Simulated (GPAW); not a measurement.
Write an ASE script for GPAW 26.7.0 that does the following.

- Task: single point
- Functional: PBE
- Potentials or basis: GPAW PAW data sets (gpaw-data 1.2.1)
- Cutoff: 900 eV
- Basis: pw
- k mesh: 6 × 6 × 6
- Occupations: fermi-dirac, width 0.05 eV
- Spin: no spin polarisation
- Maxiter: 100

The structure of HgS lies in HgS.xyz:

```xyz
2
Lattice="0.0000000000 2.9258500000 2.9258500000 2.9258500000 0.0000000000 2.9258500000 2.9258500000 2.9258500000 0.0000000000" Properties=species:S:1:pos:R:3 pbc="T T T"
Hg     0.0000000000      0.0000000000      0.0000000000
S      4.3887750000      4.3887750000      4.3887750000
```

Measurements of this composition are mostly on another form, of space group No. 152.

The input as run:

run.py

```python
from ase.dft.bandgap import bandgap
from ase.io import read, write
from ase.units import GPa
from gpaw import GPAW, PW

atoms = read('HgS.xyz')

calc = GPAW(mode=PW(900),
            xc='PBE',
            kpts={'size': (6, 6, 6), 'gamma': True},
            occupations={'name': 'fermi-dirac', 'width': 0.05},
            nbands=18,
            convergence={'density': 1e-05, 'energy': 1e-05},
            maxiter=100,
            txt='gpaw.txt')
atoms.calc = calc
energy = atoms.get_potential_energy()
forces = atoms.get_forces()
stress = atoms.get_stress()
calc.write('gs.gpw')
write('result.traj', atoms)
print(f'Energy: {energy:.6f} eV')
print('Forces (eV/A):')
print(forces.round(4))
print('Stress (GPa):', (stress / GPa).round(3))
print('Fermi level:', round(calc.get_fermi_level(), 4), 'eV')
print(f'Gap: {bandgap(calc)[0]:.4f} eV, direct: {bandgap(calc, direct=True)[0]:.4f} eV')
```

Potentials or basis: GPAW PAW data sets (gpaw-data 1.2.1), pw.

Launch:

```console
$ OMP_NUM_THREADS=1 python run.py
```

Results of the run:

* Pressure: 4.9 GPa
* Band gap on the k mesh: none (metal or under the smearing width)

Run time: 22 s on 1 thread of Arm Neoverse V1, on a shared host, peak memory 0.19 GiB.
